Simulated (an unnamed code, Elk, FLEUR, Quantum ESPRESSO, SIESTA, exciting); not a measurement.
One calculation of MgS, 8 ways

```
CELL_PARAMETERS angstrom
0.00000 2.60165 2.60165
2.60165 0.00000 2.60165
2.60165 2.60165 0.00000
ATOMIC_POSITIONS crystal
S 0.50000 0.50000 0.50000
Mg 0.00000 0.00000 0.00000
```

Alike in all runs: task band structure; functional LDA; k mesh 9 × 9 × 9; occupations fermi-dirac, width 0.05 eV; no spin polarisation; no spin-orbit coupling. LDA stands for any of its common fits. Pressure is positive in compression and, in plane waves, holds the error of the finite cutoff. Gaps are the smaller of the mesh's and the band path's.

```tsv
program and potentials	plane-wave cutoff (eV)	notes	band gap (eV)	pressure (GPa)
Quantum ESPRESSO, SG15 PBE 1.2	952	potentials made for PBE	2.46	-3.03
Quantum ESPRESSO, GBRV 1.5 LDA	612	-	?	?
SIESTA, files PseudoDojo sr-lda-0.4.1-standard, DZP (energy shift 0.003 Ry; two zetas on semicore shells)	-	atomic basis	2.49	-0.89
Quantum ESPRESSO, PseudoDojo 0.4.1 SR LDA standard	1143	-	2.56	-3.18
Elk, all-electron APW+lo	-	-	2.56	-
FLEUR, all-electron, FLAPW	-	-	2.56	-
unnamed code, all-electron LAPW, scalar-relativistic	-	-	2.56	-3.25
exciting, all-electron LAPW+lo, shipped species files with second energy derivatives, valence relativity iora*, second	-	-	2.57	-
```

Problem. Estimate from the other rows what the run with Quantum ESPRESSO, GBRV 1.5 LDA gave.

Solution. Band gap 2.56 eV; pressure -3.35 GPa. The other rows, which needn't bracket it: band gap 2.46 to 2.57; pressure -3.25 to -0.89.

Time and hardware: 8 timed runs behind this (inputs of 2 atoms), on 1 to 2 threads or MPI ranks of various AMD EPYC, Arm Neoverse and Intel Xeon processors. For example: LDA band structure in the unnamed code, 4.2 s on one thread. Time covers all that its run computed. The hosts were shared with other jobs. The unnamed code was a development build. The version of Quantum ESPRESSO was 7.5.
